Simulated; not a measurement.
# In2Te3 under changes of volume

One of the cells (38.702 Å³/atom); the others are scaled copies at fixed shape and fractional positions:

```xyz
5
Lattice="-2.2371 6.7068 3.2244 2.2371 -6.7068 3.2244 2.2371 6.7068 -3.2244" Properties=species:S:1:pos:R:3 pbc="T T T"
Te    0.0000    4.6619    0.1511
Te    0.0000    0.0000    6.2758
Te    0.0000    8.7517    0.1511
In    2.2371    4.5431   -1.6763
In    0.0000    2.1637    1.5480
```

The cell is a database's computed one.

```yaml
Program: an electronic-structure code
Functional: PBE
Potentials_or_basis: built-in PAW
Cutoff: "420 eV (not typed: the program's choice for these potentials)"
k_mesh: 7 × 7 × 7
Occupations: fermi-dirac, width 0.05 eV
Spin: no spin polarisation
```

```tsv
volume (Å³/atom)	energy over the lowest point (meV/atom)	pressure (GPa)	largest force (eV/Å)
36.380	16.94	2.5	0.530
37.154	7.30	1.6	0.359
37.928	1.80	0.7	0.203
38.702	0.00	0.0	0.060
39.476	?	?	?
40.250	5.87	-1.2	0.192
41.024	12.86	-1.7	0.303
```

**Question.** What does the run at 39.476 Å³/atom give?

**Answer.** Energy over the lowest point 1.48 meV/atom; pressure -0.6 GPa; largest force 0.071 eV/Å.

Worked out: A Birch-Murnaghan fit of order 3 (a polynomial in V^(-2/3)) to the other rows has its minimum at 38.73 Å³/atom with B0 = V·E''(V) = 34 GPa and B' = 4.9 at fixed shape and positions, which overstates the stiffness. It gives 1.48 meV/atom at 39.476 Å³/atom, against the run's 1.48, and -dE/dV = -0.6 GPa, against -0.6.

Energies are extrapolated to zero smearing.

Cost: 7 timed runs behind this (PBE single point; inputs of 5 atoms) took 22 to 34 s of wall time each (median 28 s), on one thread of Intel Xeon at 2.3 GHz. Launch command: `dft run input.yaml --threads 1 --pin off --max-ram 3584MiB --backend cpu --events-out ev --progress --plain --runs-dir out`. The hosts were shared, so the times are rough. The program was a development build.
